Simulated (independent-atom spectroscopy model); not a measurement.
# X-ray fluorescence of CsNbF₆

Material: CsNbF₆, density 3.871 g/cm³ (from a cell in the Crystallography Open Database). Calculated with the Sherman equation for a thick sample under monochromatic light: primary fluorescence only, ideal detector. Only a fixed set of main lines is modelled (Kα, Kβ; from Sc Lℓ, Lη, Lα, Lβ1-4,6,15, Lγ1-3; from Gd Mα and Mβ, which are rough), and Siegbahn partners within 80 eV are merged at their weighted mean. Lines under 1 keV or 0.3 % are left out.

Conditions: 40 keV photons, incidence 90°, take-off 30° from the surface.

```tsv
energy (keV)	assignment	relative intensity	depth (μm)
4.285	Cs Lα1,2	0.48	3.4
4.620	Cs Lβ1	0.30	4.1
16.521	Nb Kα2	9.1	42
16.615	Nb Kα1	17.5	42
18.617	Nb Kβ1,3	5.6	53
18.952	Nb Kβ2	0.86	55
30.625	Cs Kα2	53.1	76
30.973	Cs Kα1	100.0	78
34.964	Cs Kβ1,3	35.2	94
35.819	Cs Kβ2	7.6	97
```

The depth is the 1/e sampling depth of each line in this geometry.

**Question.** How do the shares of the listed intensity compare with the atomic fractions?

**Answer.** Cs: 85.6 % of the intensity, 12.5 % of the atoms; Nb: 14.4 % of the intensity, 12.5 % of the atoms. Excitation, fluorescence yield and absorption in the matrix differ from line to line. No peak is listed for F (not excited, outside the range or under the cut).
